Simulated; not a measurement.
## Charge transition levels of the Cu on the Ga site in GaP, term by term

Level of theory: DFT PBE, scalar-relativistic, plane waves, PAW. Run with 420 eV cutoff, 2×2×2 k-mesh, shifted by half a step, Gaussian smearing of 0.01 eV, collinear spin.

Host crystal, relaxed:

```cif
data_structure
_symmetry_space_group_name_H-M 'P 1'
_symmetry_Int_Tables_number 1
_cell_length_a 3.8927
_cell_length_b 3.8927
_cell_length_c 3.8927
_cell_angle_alpha 60.000
_cell_angle_beta 60.000
_cell_angle_gamma 60.000
_cell_volume 41.71
loop_
_atom_site_label
_atom_site_type_symbol
_atom_site_fract_x
_atom_site_fract_y
_atom_site_fract_z
_atom_site_occupancy
Ga1 Ga 0.00000 0.00000 0.00000 1
P1 P 0.25000 0.25000 0.25000 1
```

The Cu on the Ga site was set at (0.000, 0.000, 0.000) of the host cell, in a supercell of 32 sites (667 Å³), relaxed at fixed cell in each charge q. The host's Kohn–Sham gap is 1.58 eV and its static dielectric constant 12.9 (mean). For each charge: the supercell's free energy over the neutral one with q electrons exchanged at the valence band top, F(q) − F(0) + qE_v; the image-charge term; and the term that aligns the potential far from the defect with the host's.

```tsv
q	F(q) − F(0) + qE_v (eV)	image charge (eV)	alignment (eV)
+1	0.248	0.185	-0.081
0	0.000	0.000	0.000
-1	-0.153	0.185	0.027
```

Q: Add the terms and find the levels between neighbouring charges, ε(q/q′) = [A(q′) − A(q)]/(q − q′), with and without the two corrections.

A: A(q): 0.352 eV for +1, 0.000 eV for 0, 0.059 eV for -1.
| level | corrected (eV over E_v) | uncorrected (eV) |
| --- | --- | --- |
| (+1/0) | -0.35 | -0.25 |
| (0/-1) | 0.06 | -0.15 |

As a check, a point charge in a simple cubic cell of this volume has q²αe²/(2εL) = 0.182 q² eV (e² = 14.40 eV Å, α = 2.837, L = 8.74 Å); the shape of the real cell can change it somewhat. The term grows as q², so it pushes donor levels down and acceptor levels up. The program doubts the alignment for q = +1, -1, so levels beside it are uncertain by about that term.

Q: Which of these charges is lowest with the Fermi level at the valence band top, at mid-gap and at the conduction band bottom?

A: The line A(q) + qE_F that lies lowest gives the charge: 0 at E_F = 0.00 eV, -1 at E_F = 0.79 eV, -1 at E_F = 1.58 eV. (+1/0) falls outside this Kohn–Sham gap, so the change of charge isn't reached within it; the real gap is usually wider and may hold a localised level, while a level that comes from a carrier in the host's bands only marks the band edge and moves with it. In charge 0, -1 the cell has partly filled levels, from a carrier spread over the host's bands, a defect level that the small cell broadens into a band, or a degenerate defect level that the symmetric start can't split, so the levels beside it are doubtful. In charge +1 the extra carrier may sit in the host's bands, sampled away from their edge; a term of -0.35 eV would put the level beside it at that edge (it also undoes corrections that don't apply to a spread carrier) and isn't included above. Charges beyond those computed could lie lower near the band edges.

Q: The neutral defect forms at 2.23 eV with atoms taken from and returned to the elements. What are the formation energies at those three Fermi levels, and what share of sites would hold the defect at 1200 K with E_F at mid-gap, if the host still stood at that temperature?

A: E_f = E_f(0) + A(q) + qE_F = 2.23, 1.50, 0.70 eV. In the dilute limit the share is exp(−E_f/k_BT) = exp(−1.495/0.1034) = 5.3×10⁻⁷, leaving out degeneracy and vibrational entropy. Both elements stand at their elemental potentials, a limit that the host or competing compounds often put out of reach. The small cell and the narrow Kohn–Sham gap leave errors of tenths of an eV or more, which change the share by orders of magnitude.

Timing: 7 of the runs behind this took 5.4 s to 2.5 min of wall time each (median 28 s), on 1 to 4 threads of Arm Neoverse V1 (where recorded). For example: PBE single point, 14 s on 4 threads; PBE relaxation (3 runs), 1.9 to 2.5 min each on 4 threads. Launch command of the longest: `dft run input.yaml --threads 4 --pin off --max-ram 6144MiB --backend cpu --events-out ev --progress --plain --runs-dir out`. This isn't a like-for-like benchmark. Some machines were shared with other jobs. The program was a development build.
